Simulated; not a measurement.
Clean, relaxed (001) surface of Mo2N, space group I4_1/amd (No. 141) (top face towards +c; atoms held fixed, by place in the list: 1, 2, 3, 4, 5, 6):

```xyz
12
Lattice="4.2534 0.0000 0.0000 0.0000 4.2534 0.0000 0.0000 0.0000 23.1936" Properties=species:S:1:pos:R:3 pbc="T T T"
Mo    2.1267    2.1267    8.5000
N     2.1267    0.0000    8.5858
Mo    0.0000    0.0000    8.6715
Mo    0.0000    2.1267   10.5074
N     2.1267    2.1267   10.5931
Mo    2.1267    0.0000   10.6789
Mo    0.0000    0.0000   12.7324
N     0.0000    2.1267   12.6277
Mo    2.1267    2.1267   12.8418
Mo    2.1267    0.0000   14.5257
N     0.0000    0.0000   14.9245
Mo    0.0000    2.1267   14.6274
```

All numbers below come from DFT PBE, scalar-relativistic, plane waves, PAW. Settings: cutoff 420 eV, Γ-centred mesh 7×7×1 on the computed 12-atom cell, Gaussian smearing of 0.10 eV; no spin polarisation. A dipole correction removes the field between periodic images along c.

Au (atom) is adsorbed on the top face, one adsorbate per 18.1 Å², and relaxed from 2 starting sites (fractions of a and b). The adsorption energy is E(slab + adsorbate) − E(slab) − E(free adsorbate, spin-polarised where open-shell). Heights count from the highest slab atom after relaxation. Δφ is the top face's. Δp counts per cell along +c. Bonded neighbours lie within 1.25 times the sum of covalent radii (1.35 for H) and, on that scale, within 12 % of the closest. With the adsorbate the cell is lengthened along c to keep the vacuum.

```csv
start,ends at,E_ads (eV),height (Å),shortest contact,Δφ (eV),Δp (e·Å)
"top (N) at (0.00, 0.00)","(0.00, 0.00), 5 bonded neighbours (Mo and N)",-1.66,2.38,Au–N 2.38 Å,+1.39,-0.139
"hollow (Mo-Mo) at (0.25, 0.25)","(0.50, 0.50), 4 bonded neighbours (Mo)",-3.51,1.73,Au–Mo 2.84 Å,+0.60,-0.061
```

Among the sites tried, the lowest end comes from the hollow (Mo-Mo) at (0.25, 0.25) start; other sites may lie lower.

Each end is the local minimum or symmetric point that its start leads to. The slab is only 6.2 Å thick, so the energies aren't converged with thickness.

Spin polarisation was left out, and a magnetic state may lie lower.

Wall time of the runs, where recorded: PBE single point, 89 s on one thread; PBE relaxation (3 runs, 12 to 13 atoms), 3.7 to 12 min each on 2 threads; PBE cell relaxation (6 atoms), 4.3 min on one thread. They ran on Arm Neoverse V1 or Arm Neoverse V2 (where recorded). Launch command of the longest: `dft run input.yaml --threads 2 --pin off --max-ram 5120MiB --backend cpu --events-out ev --progress --plain --runs-dir out`. This isn't a like-for-like benchmark. Some hosts were shared with other jobs. The program was a development build.
